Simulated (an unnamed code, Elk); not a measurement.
Files that Elk wrote for P, in atomic units. Theory: DFT, PBE, all-electron APW+lo, Dirac cores, scalar-relativistic bands in Elk 11.2.3 with local patches.

```
CELL_PARAMETERS angstrom
4.27290 0.00000 0.00000
0.00000 4.27290 0.00000
0.00000 0.00000 4.37800
ATOMIC_POSITIONS crystal
P 0.00000 0.00000 0.00000
```

The geometry is COD entry 1534547, unchecked; take it as a test cell.

Numerical set-up: a Γ-centred 7×7×7 k mesh, Fermi–Dirac smearing of 0.0816 eV, R·Kmax = 8 on the mean sphere radius, lmax = 10, no spin polarisation; Elk's stock basis has no local orbital for empty d or f shells, so empty levels can lie too high; the unnamed code's LAPW agrees with Elk's plain run of this crystal in finding no gap (where the two part, Elk's levels and gaps are left out).

LINENGY.OUT

```
Species : 1 (P), atom : 1
 APW functions :
  l = 0, energy derivative = 0 :   0.1500000000    
  l = 1, energy derivative = 0 :   0.1500000000    
  l = 2, energy derivative = 0 :   0.1500000000    
  l = 3, energy derivative = 0 :   0.1500000000    
  l = 4, energy derivative = 0 :   0.1500000000    
  l = 5, energy derivative = 0 :   0.1500000000    
  l = 6, energy derivative = 0 :   0.1500000000    
  l = 7, energy derivative = 0 :   0.1500000000    
  l = 8, energy derivative = 0 :   0.1500000000    
  l = 9, energy derivative = 0 :   0.1500000000    
  l = 10, energy derivative = 0 :   0.1500000000    
 local-orbital functions :
  l.o. = 1, l = 0, energy derivative = 0 :   0.1500000000    
  l.o. = 1, l = 0, energy derivative = 1 :   0.1500000000    
  l.o. = 2, l = 1, energy derivative = 0 :   0.1500000000    
  l.o. = 2, l = 1, energy derivative = 1 :   0.1500000000    
  l.o. = 3, l = 0, energy derivative = 0 :   0.1500000000    
  l.o. = 3, l = 0, energy derivative = 0 :  -0.1689857680
```

EVALCORE.OUT

```
Species :    1 (P), atom :    1
 n =  1, l =  0, k =  1 :   -76.51615920    
 n =  2, l =  0, k =  1 :   -6.319501792    
 n =  2, l =  1, k =  1 :   -4.523309374    
 n =  2, l =  1, k =  2 :   -4.489588954
```

**Question.** The reference level, the Fermi level, lies at -0.11223 Ha. How far below it, in eV, is the 1s level of the first atom?

**Answer.** 2079.1 eV.

Wall-clock: unnamed code, 4.7 s, on one thread (processor not recorded). Time covers all that its run computed. The unnamed code was a development build.
